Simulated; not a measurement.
The system is MnPt.

```
Pt Mn
1.0
     2.83000    0.00000    0.00000
     0.00000    2.83000    0.00000
     0.00000    0.00000    3.66000
Pt Mn
1 1
Direct
  0.50000 0.50000 0.50000
  0.00000 0.00000 0.00000
```

* Program: an electronic-structure code
* Task: relaxation of cell and atoms
* Functional: PBE
* Dispersion: D3(BJ)
* Potentials or basis: built-in PAW
* Cutoff: 420 eV (not typed: the program's choice for these potentials)
* k mesh: 9 × 9 × 7
* Occupations: fermi-dirac, width 0.05 eV
* Spin: collinear spin, ferromagnetic start
* Starting moments: [0.0, 4.0] μB

At the start: volume 14.66 Å³/atom.

Question: Where does the relaxation end?

Answer: It ends after 6 steps and the volume is 14.68 Å³/atom (+0.2 %); space group P4/mmm (No. 123, to 0.05 Å); moment 4.41 μB per cell.

Step by step:
| step | energy change (eV) | largest force (eV/Å) | volume (Å³) |
| --- | --- | --- | --- |
| 1 | 0.0000 | 0.0000 | 29.31 |
| 2 | -0.0173 | 0.0000 | 28.99 |
| 3 | -0.0313 | 0.0000 | 29.38 |
| 4 | -0.0337 | 0.0000 | 29.35 |
| 5 | -0.0341 | 0.0000 | 29.36 |
| 6 | -0.0341 | 0.0000 | 29.36 |

Final structure:
```xyz
2
Lattice="2.9247 0.0000 0.0000 0.0000 2.9247 0.0000 0.0000 0.0000 3.4326" Properties=species:S:1:pos:R:3 pbc="T T T"
Pt    1.4623    1.4623    1.7163
Mn    0.0000    0.0000    0.0000
```

Caveat: the plane-wave basis is chosen anew once the cell has moved, so the energies of steps on either side of that aren't comparable.

Run time: the PBE+D3(BJ) cell relaxation behind this (2 atoms in its input) took 22 s (wall time) on 2 threads of Intel Xeon Platinum 8259CL (Skylake/Cascade Lake), with a peak memory of 0.43 GiB. The command was `dft run input.yaml --threads 2 --pin off --max-ram 5632MiB --backend cpu --events-out ev --progress --plain --runs-dir out`. The host was shared, so the time is rough. The program was a development build.
